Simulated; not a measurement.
Notes on La2MgCu2

```
Cu La Mg
1.0
     8.02748    0.00000    0.00000
     0.00000    8.02748    0.00000
     0.00000    0.00000    4.01643
Cu La Mg
4 4 2
Direct
  0.38050 0.88050 0.00000
  0.11950 0.38050 0.00000
  0.61950 0.11950 0.00000
  0.88050 0.61950 0.00000
  0.17368 0.67368 0.50000
  0.32632 0.17368 0.50000
  0.82632 0.32632 0.50000
  0.67368 0.82632 0.50000
  0.00000 0.00000 0.00000
  0.50000 0.50000 0.00000
```

The numbers come from plane-wave PAW DFT: PBE, no spin polarisation, 420 eV, 4×4×8 Γ-centred k points, fermi-dirac occupations (width 0.1 eV). Nothing was relaxed.

Describe some of the short contacts.

Cu–Cu at 2.71 Å: least valence density 0.23 e/Å³ and ELF 0.30 there. Cu–La at 3.09 Å: least valence density 0.17 e/Å³ and ELF 0.19 there. Cu–Mg at 3.20 Å: least valence density 0.11 e/Å³ and ELF 0.32 there. Both are smooth PAW fields, read partly inside the augmentation spheres.

How is the charge shared?

Bader charges in e: La +1.09, Mg +0.45, Cu -1.31. In the mean La gives up most and Cu takes most.

Is the cell too large or too small?

The pressure is -1.8 GPa (compression positive), so with the atoms held at these fractions the cell would first shrink.

Is it stable against the elements?

-0.19 eV an atom against the elements' usual phases (free molecules for gases, crystals otherwise, with no correction for O₂ or N₂), so it is bound against them; other compounds may still compete. Relaxing would lower it.

Are the atoms at rest?

Nearly at rest: the largest force is 0.044 eV/Å.

Is there a gap?

It is a metal, with about 9.7 states/eV a cell as the mean within 0.25 eV of the Fermi level, mostly La d (63 %).

Origin: a database entry at a rescaled volume. Caveats: f levels without a U or exact exchange are poorly placed.

Run time: the run behind this (10 atoms in its input) took 99 s on one thread (processor not recorded). The program was a development build.
